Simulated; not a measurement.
Ca2HN: field gradients at two levels of theory

Cell: a structure deposited in the COD, its atoms then relaxed with PBE in this cell.

Space group Fd-3m:1 (No. 227); a = 10.1300 Å.

| site | Wyckoff | site symmetry | x | y | z |
| --- | --- | --- | --- | --- | --- |
| Ca | 32e | .3m | 0.8872 | 0.8872 | 0.3872 |
| H | 16c | .-3m | 0.6250 | 0.6250 | 0.1250 |
| N | 16d | .-3m | 0.1250 | 0.1250 | 0.6250 |

One atom of each set is listed; the run and its k-mesh use a cell of 16 atoms with edges of 7.16, 7.16, 7.16 Å.

First run. The numbers come from a DFT calculation (PBE, plane waves and PAW, scalar-relativistic, 420 eV cutoff, Γ-centred 5×5×5 k-points, Fermi–Dirac smearing 0.05 eV).

| site | V_zz (10²¹ V/m²) | η |
| --- | --- | --- |
| Ca | 2.78 | 0.00 |
| N | -0.94 | 0.00 |

Second run. The same atoms and settings, except that the functional is r2SCAN and the cutoff is 500 eV.

Task: What does the second run give?

Result: 

```json
{"site": "Ca", "V_zz": "2.82", "η": "0.00", "change of V_zz": "+0.04"}
{"site": "N", "V_zz": "-1.09", "η": "0.00", "change of V_zz": "-0.15"}
```

The largest change of V_zz is on N, from -0.94 to -1.09. In per cent, |V_zz| changes by +2 on Ca, +15 on N (all sites that start above 0.5). Sites with |V_zz| of 0.02 or less aren't listed.

Timing: of two timed runs behind this (inputs of 16 atoms), the shorter took 25 s of wall time and the longer 35 s, on one thread of Intel Xeon Platinum 8375C (Ice Lake). Launch command: `dft run input.yaml --threads 1 --pin off --max-ram 2560MiB --backend cpu --events-out ev --progress --plain --runs-dir out`. The hosts were shared, so the times are rough. The program was a development build.
